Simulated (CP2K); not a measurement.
# AlPt3 under changes of volume

One of the cells (14.715 Å³/atom); the others are scaled copies at fixed shape and fractional positions:

```
Pt Al
1.0
     3.88993    0.00000    0.00000
     0.00000    3.88993    0.00000
     0.00000    0.00000    3.88993
Pt Al
3 1
Direct
  0.50000 0.00000 0.50000
  0.50000 0.50000 0.00000
  0.00000 0.50000 0.50000
  0.00000 0.00000 0.00000
```

The cell comes from a database or a generator and needn't be the stable form of this composition.

- Program: CP2K 2026.2
- Functional: PBEsol
- Potentials or basis: POTENTIAL_UZH Pt GTH-PBE-q18, Al GTH-PBE-q3; TZVP-MOLOPT-PBE-GTH basis
- Density cutoff: 6123 eV
- k mesh: 7 × 7 × 7
- Occupations: fermi-dirac, width 0.01 eV
- Spin: no spin polarisation

| volume (Å³/atom) | energy over the lowest point (meV/atom) | pressure (GPa) |
| --- | --- | --- |
| 13.832 | 31.97 | 15.1 |
| 14.127 | 10.45 | 8.5 |
| 14.421 | 0.21 | 2.7 |
| 14.715 | 0.00 | -2.4 |
| 15.009 | 8.72 | -7.0 |
| 15.304 | ? | ? |
| 15.598 | 49.12 | -14.7 |

Task: What does the run at 15.304 Å³/atom give?

Result: Energy over the lowest point 25.39 meV/atom; pressure -11.1 GPa.

Worked out: A Birch-Murnaghan fit of order 3 (a polynomial in V^(-2/3)) to the other rows has its minimum at 14.57 Å³/atom with B0 = V·E''(V) = 254 GPa and B' = 4.7. It gives 25.41 meV/atom at 15.304 Å³/atom, against the run's 25.39, and -dE/dV = -11.1 GPa, against -11.1.

Energies are extrapolated to zero smearing.

Caveats: the potentials were made for another functional, which shifts forces and pressure; the basis of atomic orbitals isn't converged, which shifts pressures, moduli and gaps.

Cost: 7 timed runs behind this (PBEsol single point; inputs of 4 atoms) needed 47 to 88 s of wall time each (median 73 s), on one thread of Arm Neoverse V2. Launch command: `OMP_NUM_THREADS=1 cp2k.psmp -i alpt3_eos.inp -o alpt3_eos.out`. The hosts were shared, so the times are rough.
